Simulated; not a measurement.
# Ru (Ruthenium): the cost of one run

Method: DFT, PBEsol, PAW with the program's default frozen-core files, scalar-relativistic.

## Step 1: The system as given

Symmetry: P6_3/mmc, No. 194, hexagonal system. Conventional cell: a = 2.706 Å, b = 2.706 Å, c = 4.282 Å, α = 90.00°, β = 90.00°, γ = 120.00°. Ru (site symmetry -6m2) is surrounded by 12 Ru at 2.65 to 2.71 Å.

Coordinates:

```xyz
2
Lattice="2.7058 0.0000 0.0000 -1.3529 2.3433 0.0000 0.0000 0.0000 4.2819" Properties=species:S:1:pos:R:3 pbc="T T T"
Ru    0.0000    1.5622    1.0705
Ru    1.3529    0.7811    3.2114
```

Atoms are numbered in the order of the input: Ru1, Ru2.

## Step 2: Free moments from the typed start, PAW

Contents of input.yaml:

```yaml
crystal:
  lattice:
    - [2.7058, 0.0, 0.0]
    - [-1.3529, 2.3432915376, 0.0]
    - [0.0, 0.0, 4.2819]
  atoms:
    - { symbol: Ru, position: [0.3333333333, 0.6666666667, 0.25], spin: 1.5 }
    - { symbol: Ru, position: [0.6666666667, 0.3333333333, 0.75], spin: 1.5 }
magnetization:
  spin_polarized: true
kpoints:
  mp_grid: { grid: [12, 12, 7] }
scf:
  occupations: { method: fermi_dirac, width: 0.1 }
  lower_state_search: "off"
hamiltonian:
  xc: pbesol
  pseudopotentials: { kind: paw }
output:
  forces: true
  stress: true
  eigenvalues: true
  populations: true
  dos: { projected: true, de: 0.1, e_range: [-8, 5] }
  write_density: true
  write_potential: true
  elf: true
  volumetric_format: npy
```

Launch:

```sh
$ dft run input.yaml --threads 1 --pin off --max-ram 3072MiB --backend cpu --events-out ev --progress --plain --runs-dir out
```

What time and memory should one allow on 1 thread of Arm Neoverse V2, shared host?

About 7.1 s, with a peak of 0.32 GiB.
